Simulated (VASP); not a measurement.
NbPd3:

```xyz
4
Lattice="-1.9350 1.9350 3.9800 1.9350 -1.9350 3.9800 1.9350 1.9350 -3.9800" Properties=species:S:1:pos:R:3 pbc="T T T"
Nb    0.0000    0.0000    0.0000
Pd    0.0000    1.9350    1.9900
Pd    1.9350    0.0000    1.9900
Pd    0.0000    0.0000    3.9800
```

* Program: VASP 6.6.1
* Task: relaxation of cell and atoms
* Functional: PBE
* Potentials or basis: VASP PAW PBE potentials, release 64 (Nb_sv, Pd)
* Cutoff: 520 eV
* k mesh: 13 × 13 × 13
* Occupations: gaussian, width 0.1 eV
* Spin: no spin polarisation

At the start: pressure 9.9 GPa; volume 14.90 Å³/atom.

Problem. Where does the relaxation end?

Solution. Over 4 steps the energy falls by 19.9 meV/atom and the volume is 15.58 Å³/atom (+4.6 %); space group I4/mmm (No. 139, to 0.05 Å).

Step by step:
```
step  energy change (eV)  largest force (eV/Å)  pressure (GPa)  volume (Å³)
   1              0.0000                0.0000            9.89        59.61
   2              0.1806                0.0000          -13.70        67.90
   3             -0.0797                0.0000           -0.24        62.39
   4             -0.0798                0.0000           -0.01        62.32
```

Final structure:
```yaml
crystal:
  lattice:
    - [-1.96407, 1.96407, 4.03895]
    - [1.96407, -1.96407, 4.03895]
    - [1.96407, 1.96407, -4.03895]
  atoms:
    - { symbol: Nb, position: [0.00000, 0.00000, 0.00000] }
    - { symbol: Pd, position: [0.75000, 0.25000, 0.50000] }
    - { symbol: Pd, position: [0.25000, 0.75000, 0.50000] }
    - { symbol: Pd, position: [0.50000, 0.50000, 0.00000] }
```

The PBE cell relaxation behind this (4 atoms in its input) took 12 min of wall time on one MPI rank of Intel Xeon 6975P-C (Granite Rapids). Command: `mpirun -np 1 vasp_std > vasp.out`. The host was shared, so the time is rough.
